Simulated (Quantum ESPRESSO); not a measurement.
Input of a Quantum ESPRESSO 7.5 run:

The input pw.in:

```
&CONTROL
  calculation = 'scf'
  prefix = 'pwscf'
  outdir = './tmp'
  pseudo_dir = './pseudo'
  tprnfor = .true.
  tstress = .true.
  disk_io = 'low'
/
&SYSTEM
  ibrav = 0
  celldm(1) = 8
  nat = 3
  ntyp = 2
  ecutwfc = 45
  ecutrho = 360
  nbnd = 18
  occupations = 'smearing'
  smearing = 'fd'
  degauss = 0.00367493
/
&ELECTRONS
  conv_thr = 6d-10
  electron_maxstep = 120
  mixing_beta = 0.5
/
ATOMIC_SPECIES
Ba   137.3270 ba_pbesol_v1.uspp.F.UPF
O     15.9990 o_pbesol_v1.2.uspp.F.UPF
CELL_PARAMETERS alat
 -0.4489989272111   0.4489989272111   0.8006060942743
  0.4489989272111  -0.4489989272111   0.8006060942743
  0.4489989272111   0.4489989272111  -0.8006060942743
ATOMIC_POSITIONS crystal
Ba     0.0000000000    0.0000000000    0.0000000000
O      0.6093000000    0.6093000000    0.0000000000
O      0.3907000000    0.3907000000    0.0000000000
K_POINTS automatic
8 8 8 1 1 1
```

Contents of gamma.in:

```
&CONTROL
  calculation = 'bands'
  prefix = 'pwscf'
  outdir = './tmp'
  pseudo_dir = './pseudo'
  disk_io = 'low'
  verbosity = 'high'
/
&SYSTEM
  ibrav = 0
  celldm(1) = 8
  nat = 3
  ntyp = 2
  ecutwfc = 45
  ecutrho = 360
  nbnd = 18
  occupations = 'smearing'
  smearing = 'fd'
  degauss = 0.00367493
/
&ELECTRONS
  conv_thr = 1d-08
  electron_maxstep = 120
  mixing_beta = 0.5
  diago_full_acc = .true.
  startingwfc = 'random'
/
ATOMIC_SPECIES
Ba   137.3270 ba_pbesol_v1.uspp.F.UPF
O     15.9990 o_pbesol_v1.2.uspp.F.UPF
CELL_PARAMETERS alat
 -0.4489989272111   0.4489989272111   0.8006060942743
  0.4489989272111  -0.4489989272111   0.8006060942743
  0.4489989272111   0.4489989272111  -0.8006060942743
ATOMIC_POSITIONS crystal
Ba     0.0000000000    0.0000000000    0.0000000000
O      0.6093000000    0.6093000000    0.0000000000
O      0.3907000000    0.3907000000    0.0000000000
K_POINTS crystal
1
0.0 0.0 0.0 1
```

scf2.in

```
&CONTROL
  calculation = 'scf'
  prefix = 'pwscf'
  outdir = './tmp'
  pseudo_dir = './pseudo'
  tprnfor = .true.
  tstress = .true.
  disk_io = 'low'
/
&SYSTEM
  ibrav = 0
  celldm(1) = 8
  nat = 3
  ntyp = 2
  ecutwfc = 45
  ecutrho = 360
  nbnd = 18
  occupations = 'fixed'
/
&ELECTRONS
  conv_thr = 1d-13
  electron_maxstep = 120
  mixing_beta = 0.5
  startingpot = 'file'
/
ATOMIC_SPECIES
Ba   137.3270 ba_pbesol_v1.uspp.F.UPF
O     15.9990 o_pbesol_v1.2.uspp.F.UPF
CELL_PARAMETERS alat
 -0.4489989272111   0.4489989272111   0.8006060942743
  0.4489989272111  -0.4489989272111   0.8006060942743
  0.4489989272111   0.4489989272111  -0.8006060942743
ATOMIC_POSITIONS crystal
Ba     0.0000000000    0.0000000000    0.0000000000
O      0.6093000000    0.6093000000    0.0000000000
O      0.3907000000    0.3907000000    0.0000000000
K_POINTS automatic
8 8 8 1 1 1
```

The input ph.in:

```
dielectric of BaO2
&INPUTPH
  prefix = 'pwscf'
  outdir = './tmp'
  tr2_ph = 1d-18
  fildyn = 'dyn'
  niter_ph = 90
  alpha_mix(1) = 0.7
  epsil = .true.
  trans = .false.
  zeu = .true.
/
0.0000000000 0.0000000000 0.0000000000
```

Potentials or basis: GBRV 1.5 PBEsol.

Run with:

```bash
$ OMP_NUM_THREADS=1 pw.x -in pw.in > pw.out
$ OMP_NUM_THREADS=1 pw.x -in gamma.in > gamma.out
$ OMP_NUM_THREADS=1 pw.x -in scf2.in > scf2.out
$ OMP_NUM_THREADS=1 ph.x -in ph.in > ph.out
```

Problem. What does it give for the electronic dielectric tensor (diagonal)?

Solution. 3.57, 3.57, 3.86.

Problem. What does it give for the Born charges (mean of the diagonal)?

Solution. Ba +2.92; O -1.46 e.

Problem. Estimate the largest force.

Solution. 0.087 eV/Å.

Problem. Estimate the pressure.

Solution. -0.3 GPa.

Stress tensor (GPa, compression positive):
```
-0.45  0.00  0.00
 0.00 -0.45  0.00
 0.00  0.00 -0.03
```

Spin-orbit coupling is left out, which matters for the levels of Ba.

The Quantum ESPRESSO run behind this (3 atoms in its input) needed 14 min on one thread of Intel Xeon at 2.5 GHz (Skylake/Cascade Lake). The host was shared with other jobs, which can slow a run.
